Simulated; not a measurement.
TlI:

```xyz
2
Lattice="4.1980 0.0000 0.0000 0.0000 4.1980 0.0000 0.0000 0.0000 4.1980" Properties=species:S:1:pos:R:3 pbc="T T T"
Tl    0.0000    0.0000    0.0000
I     2.0990    2.0990    2.0990
```

Base run:

- Program: an electronic-structure code
- Functional: LDA
- Potentials or basis: all-electron LAPW, scalar-relativistic
- Cutoff: 128 eV
- Density cutoff: 511 eV
- Basis error allowed: 0.001 eV/atom
- k mesh: 6 × 6 × 6
- Occupations: fermi-dirac, width 0.05 eV
- Spin: no spin polarisation

Its results: band gap on the k mesh 1.47 eV, indirect (least direct gap 1.81 eV); pressure -2.1 GPa.

Task: The run is repeated on the same cell with these changes: functional from LDA to r2SCAN. What comes out?

Result: Band gap on the k mesh 1.96 eV, indirect (least direct gap 2.41 eV); pressure 0.7 GPa.

r2SCAN gives the wider gap, since meta-GGAs in the generalised Kohn-Sham scheme recover part of the derivative discontinuity.

Caveats: spin-orbit coupling is left out, which as a rule narrows the gap of such compounds by several tenths of an eV.

Not every run made on this cell is shown here.

Wall times with 2 atoms in the input: LDA band structure, 14 s; r2SCAN band structure, 19 s. They ran on one thread of AMD EPYC 7R43 (Zen 3). The times give a sense of scale, and aren't a controlled comparison. The hosts were shared with other jobs. The program was a development build.
